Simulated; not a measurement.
**BiBrO: computed properties**

These are results of DFT r2SCAN, scalar-relativistic, plane waves, PAW, not measurements.

Plane waves to 500 eV, a k mesh through Γ of 6×6×4 on the computed 6-atom cell and Gaussian smearing (0.02 eV); no spin polarisation.

The structure is relaxed at this level of theory with its symmetry kept. Whether it is the stable form of this composition wasn't checked.

```
CELL_PARAMETERS angstrom
3.92528 0.00000 0.00000
0.00000 3.92528 0.00000
0.00000 0.00000 8.52995
ATOMIC_POSITIONS crystal
Bi 0.00000 0.50000 0.14621
Bi 0.50000 0.00000 0.85379
Br 0.00000 0.50000 0.66832
Br 0.50000 0.00000 0.33168
O 0.00000 0.00000 0.00000
O 0.50000 0.50000 0.00000
```

* Space group: P4/nmm (No. 129)
* Volume per atom: 21.90 Å³
* Formation energy from the elements' standard states (Br, Hg as crystals; uncorrected): -1.242 eV/atom
* Generalised Kohn–Sham band gap: 2.63 eV, indirect from (0.000, 0.391, -0.500) to Z
* Löwdin character of the top 1 eV of the valence band: Br 4p 76 %, O 2p 16 %
* Löwdin character of the lowest 1 eV of the conduction band: Bi 6p 74 %, O 2s 9 %
* Electron masses at the edge by Cartesian direction of the standard setting (m_e; degenerate bands sorted by energy; no spin-orbit coupling): x: 0.25; y: 0.25; z: 2.7
* Hole masses at the edge by Cartesian direction of the standard setting (m_e; degenerate bands sorted by energy; no spin-orbit coupling): x: 0.82; y: 0.79; z: 2.8
* Bader charges (e): Bi (2 in the cell) 1.88, Br (2 in the cell) -0.63, O (2 in the cell) -1.24

Spin-orbit coupling is left out, which matters for the bands of heavy elements. Each cell of BiBrO holds layers, and where no dispersion correction was added their binding is poorly described.

Cost: 8 runs of about 12 core-minutes in all, on Arm Neoverse V2 (shared hosts).